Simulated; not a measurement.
# Coordination and 27Al quadrupole coupling in Al6Ru

Cell: a computed structure from the Materials Project (it need not be an observed phase), atoms as given.

Space group Cmcm (No. 63); a = 7.4595, b = 6.5203, c = 8.9130 Å.

| site | Wyckoff | site symmetry | x | y | z |
| --- | --- | --- | --- | --- | --- |
| Al1 | 8e | 2.. | 0.3190 | 0.0000 | 0.0000 |
| Al5 | 8f | m.. | 0.5000 | 0.6428 | 0.0984 |
| Al9 | 8g | ..m | 0.3191 | 0.2981 | 0.2500 |
| Ru | 4c | m2m | 0.5000 | 0.9650 | 0.2500 |

One atom of each set is listed; the run and its k-mesh use a cell of 14 atoms with edges of 4.95, 4.95, 8.91 Å.

Computed with an electronic-structure code: DFT, PBE, plane waves and PAW (field gradients read without the response of the frozen cores, which leaves them typically 4 to 6 % off), scalar-relativistic, 420 eV cutoff, Γ-centred 6×6×4 k-points, Fermi–Dirac smearing 0.05 eV.

Q(27Al) = 146.6 mb.

Q: Rank these Al sites by |C_Q|, smallest first.
A. Al1: 2 Ru at 2.62 Å, 9 Al at 2.70–2.96 Å
B. Al9: 2 Ru at 2.56–2.62 Å, 9 Al at 2.70–2.96 Å
C. Al5: 1 Ru at 2.50 Å, 10 Al at 2.56–2.95 Å

A: A (8.19 MHz, η = 0.51), C (9.23 MHz, η = 0.52), B (12.8 MHz, η = 0.35).

At Al5 V_zz points along its one bond to Ru (within 1°).

The run finds no gap above 0.1 eV (a metal, or nearly one), so the gradients can move by 10 % or more with the k-mesh. Without spin–orbit coupling (the program notes it for Ru) the gradients can shift by some per cent, and by up to a factor of two, as the program warns.

Timing: the run behind this (14 atoms in its input) took 14 s on one thread of Intel Xeon 6975P-C (Granite Rapids), with a peak memory of 0.62 GiB. The command was `dft run input.yaml --threads 1 --pin off --max-ram 3072MiB --backend cpu --events-out ev --progress --plain --runs-dir out`. The host was shared with other jobs. The program was a development build.
